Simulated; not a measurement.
Write the native input for the program that does the following.

| Quantity | Value |
| --- | --- |
| Task | band structure |
| Functional | r2SCAN |
| Potentials or basis | built-in PAW |
| Cutoff | 500 eV (not typed: the program's choice for these potentials) |
| k mesh | 8 × 8 × 3 |
| Occupations | fermi-dirac, width 0.05 eV |
| Spin | spin-orbit coupling, no magnetisation |
| Path | [["G", "X", "M", "G", "Z", "R", "A", "Z"], ["X", "R"], ["M", "A"]] |
| Points for each segment of the path | 14 |

The system is Ta2Se.

```xyz
6
Lattice="3.3750 0.0000 0.0000 0.0000 3.3750 0.0000 0.0000 0.0000 9.8320" Properties=species:S:1:pos:R:3 pbc="T T T"
Ta    0.0000    1.6875    9.0690
Ta    1.6875    0.0000    0.7630
Ta    0.0000    1.6875    2.4059
Ta    1.6875    0.0000    7.4261
Se    0.0000    1.6875    6.2286
Se    1.6875    0.0000    3.6034
```

One way to write it, as run:

input.yaml

```yaml
crystal:
  lattice:
    - [3.375, 0.0, 0.0]
    - [0.0, 3.375, 0.0]
    - [0.0, 0.0, 9.832]
  atoms:
    - { symbol: Ta, position: [0.0, 0.5, 0.9224] }
    - { symbol: Ta, position: [0.5, 0.0, 0.0776] }
    - { symbol: Ta, position: [0.0, 0.5, 0.2447] }
    - { symbol: Ta, position: [0.5, 0.0, 0.7553] }
    - { symbol: Se, position: [0.0, 0.5, 0.6335] }
    - { symbol: Se, position: [0.5, 0.0, 0.3665] }
hamiltonian:
  xc: r2scan
  pseudopotentials: { kind: paw_fr }
magnetization:
  noncollinear: true
  spin_orbit: true
kpoints:
  mp_grid: { grid: [8, 8, 3] }
  band_path:
    path:
      - [[0.0, 0.0, 0.0], [0.0, 0.5, 0.0], [0.5, 0.5, 0.0], [0.0, 0.0, 0.0], [0.0, 0.0, 0.5], [0.0, 0.5, 0.5], [0.5, 0.5, 0.5], [0.0, 0.0, 0.5]]
      - [[0.0, 0.5, 0.0], [0.0, 0.5, 0.5]]
      - [[0.5, 0.5, 0.0], [0.5, 0.5, 0.5]]
    npoints: 14
scf:
  occupations: { method: fermi_dirac, width: 0.05 }
  n_extra_bands: 15
output:
  forces: true
  stress: true
  eigenvalues: true
  fatbands: false
```

Potentials or basis: built-in PAW.

Launch:

```console
$ dft run input.yaml --threads 2 --pin off --max-ram 5632MiB --backend cpu --events-out ev --progress --plain --runs-dir out
```

It gave:

The pressure is 0.7 GPa, the largest force is 0.192 eV/Å and the band gap on the k mesh is none (metal or under the smearing width).

Caveat: the PAW data sets come from PBE, with cores solved anew for the run's functional, which leaves a small shift of forces and pressure.

Run time: 11 min on 2 threads of Arm Neoverse N1, with other jobs on the host, peak memory 2 GiB.
